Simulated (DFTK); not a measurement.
# BaO2 (I4/mmm) in DFTK: reference runs

Reference runs on BaO2: the cell as given.

All numbers are computed with DFTK 0.8.2; they aren't measurements. Logs are shortened: lines on timing, memory, paths and dates and some standing lists are left out, and cuts for length are marked.

## Step 1: Starting point

Symmetry: I4/mmm, No. 139, tetragonal system. The conventional cell has a = 3.802 Å, b = 3.802 Å, c = 6.779 Å, α = 90.00°, β = 90.00°, γ = 90.00°. Ba (site symmetry 4/mmm) is surrounded by 10 O at 2.65 to 2.79 Å. O (site symmetry 4mm) is surrounded by 1 O at 1.48 Å.

## Step 2: Single point, PBEsol

run.jl reads:

```julia
using DFTK
using PseudoPotentialData
using Unitful, UnitfulAtomic
using LinearAlgebra, Printf
include("save.jl")
disable_threading()

# lattice vectors are the columns
lattice = austrip(1u"Å") * [       -1.9008         1.9008         1.9008;
                   1.9008        -1.9008         1.9008;
                   3.3893         3.3893        -3.3893]
symbols   = [:Ba, :O, :O]
positions = [[0.0, 0.0, 0.0],
             [0.6093, 0.6093, 0.0],
             [0.3907, 0.3907, 0.0]]
pseudopotentials = PseudoFamily("dojo.nc.sr.pbesol.v0_4_1.standard.upf")
elements = Dict(s => ElementPsp(s, pseudopotentials) for s in unique(symbols))
atoms    = [elements[s] for s in symbols]

build_model(lattice, positions; symmetries=true) =
    model_DFT(lattice, atoms, positions;
              functionals=PBEsol(),
              temperature=austrip(0.05u"eV"),
              smearing=Smearing.FermiDirac(),
              symmetries)
Ecut  = 42.0  # hartree
kgrid = [10, 10, 10]
tol   = 1e-6
to_GPa = ustrip(uconvert(u"GPa", 1u"hartree/bohr^3"))

model = build_model(lattice, positions)
basis = PlaneWaveBasis(model; Ecut, kgrid)
display(basis)
scfres = self_consistent_field(basis;
                               tol,
                               nbandsalg=AdaptiveBands(model; n_bands_converge=16))
display(scfres.energies)
@printf "Fermi level: %.6f eV\n" ustrip(auconvert(u"eV", something(scfres.εF, NaN)))
forces = compute_forces_cart(scfres)
println("Forces (eV/Å)")
for (s, f) in zip(symbols, forces)
    @printf "%-3s %12.6f %12.6f %12.6f\n" s ustrip.(auconvert.(u"eV/Å", f))...
end
stress = compute_stresses_cart(scfres)
println("Stress (GPa)")
display(round.(stress * to_GPa; digits=4))
println("Levels at the first k-point (eV): ", round.(ustrip.(auconvert.(u"eV", scfres.eigenvalues[1][1:scfres.n_bands_converge])); digits=4))
save_scf!(scfres; forces, stress)
```

Potentials or basis: dojo.nc.sr.pbesol.v0_4_1.standard.upf (PBEsol).

Started as:

```
$ julia --threads=1 run.jl  # save.jl only writes the numbers to a file and isn't shown; printed stress counts tension as positive; times include loading and compiling
```

Log:

```text
PlaneWaveBasis discretization:

    Ecut                 : 42.0 Ha
    fft_size             : (50, 50, 50), 125000 total points
    kgrid                : MonkhorstPack([10, 10, 10])
    num.   red. kpoints  : 1000
    num. irred. kpoints  : 102

    Discretized Model(gga_x_pbe_sol+gga_c_pbe_sol, 3D):
        lattice (in Bohr)    : [-3.59199  , 3.59199   , 3.59199   ]
                               [3.59199   , -3.59199  , 3.59199   ]
                               [6.40485   , 6.40485   , -6.40485  ]
        unit cell volume     : 330.55 Bohr³

        atoms                : BaO₂
        pseudopot. family    : PseudoFamily("dojo.nc.sr.pbesol.v0_4_1.standard.upf")

        num. electrons       : 22
        spin polarization    : none
        temperature          : 0.0018375 Ha
        smearing             : DFTK.Smearing.FermiDirac()

        terms                : Kinetic()
                               AtomicLocal()
                               AtomicNonlocal()
                               Ewald(nothing)
                               PspCorrection()
                               Hartree()
                               Xc(gga_x_pbe_sol, gga_c_pbe_sol)
                               Entropy()
n     Energy            log10(ΔE)   log10(Δρ)   Diag   Δtime
---   ---------------   ---------   ---------   ----   ------
  1   -61.08636213688                   -0.54    4.2    41.0s
  2   -61.11117093829       -1.61       -0.95    2.0    25.1s
  3   -61.11286909850       -2.77       -1.52    2.7    31.5s
  4   -61.11294509216       -4.12       -2.13    1.1    21.5s
  5   -61.11295413529       -5.04       -2.74    1.9    24.4s
  6   -61.11295543341       -5.89       -3.37    2.3    27.5s
  7   -61.11295554676       -6.95       -3.95    2.1    25.8s
  8   -61.11295555585       -8.04       -4.54    2.3    26.7s
  9   -61.11295555629       -9.35       -5.12    2.1    28.2s
 10   -61.11295555630      -11.12       -5.80    2.1    25.7s
 11   -61.11295555630      -11.95       -6.65    2.8    27.7s
Energy breakdown (in Ha):
    Kinetic             28.3226903
    AtomicLocal         -40.6674816
    AtomicNonlocal      -1.4763505
    Ewald               -47.3571312
    PspCorrection       2.5845049
    Hartree             12.3623512
    Xc                  -14.8815387
    Entropy             -0.0000000

    total               -61.112955556303
Fermi level: 6.592163 eV
Forces (eV/Å)
Ba      0.000000    -0.000000    -0.000000
O       0.000000     0.000000    -0.245255
O      -0.000000    -0.000000     0.245255
Stress (GPa)
3×3 StaticArraysCore.SMatrix{3, 3, Float64, 9} with indices SOneTo(3)×SOneTo(3):
 0.7877  0.0      0.0
 0.0     0.7877  -0.0
 0.0     0.0      1.1679
Levels at the first k-point (eV): [-20.7144, -15.0813, -8.6871, -5.3819, -5.3764, -5.3764, -0.8498, 2.037, 2.037, 4.373, 4.373, 8.8022, 10.0761, 10.5929, 12.7814, 12.8175]
```

It took 11 min on 1 thread of Intel Xeon Platinum 8259CL at 2.50GHz (Skylake/Cascade Lake), shared host; peak memory 3.2 GiB.

What came out:

| Quantity | Value |
| --- | --- |
| Free energy | -1662.9682 eV |
| Pressure | -0.9 GPa |
| Largest force | 0.245 eV/Å |
| Band gap on the k mesh | 2.04 eV, direct |

Forces on the atoms (eV/Å):
```
Ba   0.000  0.000  0.000
O    0.000  0.000 -0.245
O    0.000  0.000  0.245
```

Levels at points of the mesh, in eV from the valence-band top:
| k point | band 8 | band 9 | band 10 | band 11 | band 12 | band 13 | band 14 | band 15 |
| --- | --- | --- | --- | --- | --- | --- | --- | --- |
| (0.00, 0.00, 0.00) | -3.53 | -3.53 | -1.20 | -1.20 | 3.23 | 4.51 | 5.02 | 7.21 |
| (-0.50, 0.00, 0.00) | -4.80 | -4.64 | -0.48 | -0.36 | 3.01 | 4.90 | 5.96 | 7.18 |
| (-0.50, -0.50, 0.00) | -3.22 | -3.15 | -2.34 | -0.25 | 4.74 | 6.31 | 6.54 | 7.96 |
| (-0.50, -0.50, -0.50) | -3.51 | -3.51 | 0.00 | 0.00 | 2.04 | 4.24 | 5.84 | 7.98 |

Caveat: this release of the barium file is off; the files of the heavy main-group elements may lack f projectors, which makes oxides come out too large; spin-orbit coupling is left out, which moves the levels of the heavy elements.
